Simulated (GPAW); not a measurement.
The system is WSeS.

```
W Se S
1.0
     3.24811    0.00000    0.00000
    -1.62406    2.81295    0.00000
     0.00000    0.00000   13.45876
W Se S
2 2 2
Direct
  0.66667 0.33333 0.74315
  0.33333 0.66667 0.25685
  0.66667 0.33333 0.13072
  0.33333 0.66667 0.86928
  0.33333 0.66667 0.62976
  0.66667 0.33333 0.37024
```

The cell comes from a database or a generator and needn't be the stable form of this composition.

```yaml
Program: GPAW 26.7.0
Task: relaxation of cell and atoms
Functional: PBEsol
Dispersion: D3(BJ)
Potentials_or_basis: PAW data sets generated in the run's folder for this functional
Cutoff: 600 eV
Basis: pw
k_mesh: 6 × 6 × 2
Occupations: fermi-dirac, width 0.05 eV
Spin: no spin polarisation
```

At the start: pressure -5.8 GPa; volume 20.49 Å³/atom.

Q: How do energy, volume and symmetry change on relaxing?

A: Over 20 steps the energy falls by 57.5 meV/atom and the volume is 17.56 Å³/atom (-14.3 %); space group P-3m1 (No. 164, to 0.05 Å).

Step by step:
```
step  energy change (eV)  largest force (eV/Å)  pressure (GPa)  volume (Å³)
   1              0.0000                0.1002           -5.77       122.97
   2             -0.0224                0.0479           -5.01       122.32
   3             -0.1007                0.6206           -0.22       118.03
   4             -0.1202                0.5823            0.27       117.00
   5             -0.1707                0.2272            0.46       113.59
   6             -0.1767                0.0910           -0.15       113.41
   7             -0.1866                0.1065           -1.07       113.11
   8             -0.2045                0.3329           -2.06       112.25
   9             -0.2461                0.6788           -3.30       109.61
  10             -0.2849                0.8614           -3.31       106.43
  11             -0.3183                0.6199           -2.36       105.93
  12             -0.3412                0.0839           -0.13       105.90
  13             -0.3416                0.0517            0.07       105.37
  14             -0.3417                0.0417            0.03       105.44
  15             -0.3422                0.0682           -0.05       105.55
  16             -0.3428                0.1000           -0.12       105.62
  17             -0.3438                0.1214           -0.18       105.64
  18             -0.3446                0.0912           -0.15       105.53
  19             -0.3449                0.0331           -0.06       105.41
  20             -0.3449                0.0034           -0.01       105.36
```

Final structure:
```xyz
6
Lattice="3.1712 0.0000 0.0000 -1.5856 2.7464 0.0000 0.0000 0.0000 12.0971" Properties=species:S:1:pos:R:3 pbc="T T T"
W     1.5856    0.9155    8.9558
W     0.0000    1.8309    3.1414
Se    1.5856    0.9155    1.4271
Se    0.0000    1.8309   10.6700
S     0.0000    1.8309    7.4158
S     1.5856    0.9155    4.6814
```

Caveat: the real-space grid changes only in steps as the cell moves.

The PBEsol+D3(BJ) cell relaxation behind this (6 atoms in its input) took 14 min (wall time) on one thread of Arm Neoverse V2. The host was shared with other jobs.
